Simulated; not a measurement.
Method: DFT PBE, scalar-relativistic, plane waves, PAW. Settings: cutoff 420 eV, Γ-centred meshes spaced at most about 0.3 Å⁻¹ (2π included), Gaussian smearing. No spin polarisation.

All energies are static (0 K, no zero-point motion).

Two forms of SbI3 were relaxed alike.

A. Space group R3 (No. 146), trigonal, a = 7.769 Å, c = 14.161 Å. Sb has 3 I at 2.77 Å; I has 1 Sb at 2.77 Å.

B. Space group R-3 (No. 148), trigonal, a = 7.681 Å, c = 23.068 Å. Sb has 6 I at 3.04–3.08 Å; I has 2 Sb at 3.04–3.08 Å.

Task: Which is lower in energy, and by how much?

Result: B is lower, by 83 meV/atom. A has space group R3 (No. 146), 61.7 Å³/atom and a gap of 2.50 eV on its mesh; B has space group R-3 (No. 148), 49.1 Å³/atom and a gap of 2.15 eV. Counting I atoms around Sb (those within 1.25 times the shortest such distance or 1.15 times the sum of covalent radii), A has Sb 3 and B has Sb 6. Origin: A, invented; B, reached from a cell as deposited in COD, among other starts.

No dispersion correction is applied, so the spacing and binding between layers, chains or molecules are poorly described (R3, R-3), and this can change margins and order among such cells. Spin–orbit coupling, which can matter for I and Sb, is left out. Kohn–Sham gaps at this level usually fall short of measured ones. The missing spin–orbit coupling can work the other way here. Cells relaxed within their symmetry can be saddle points.
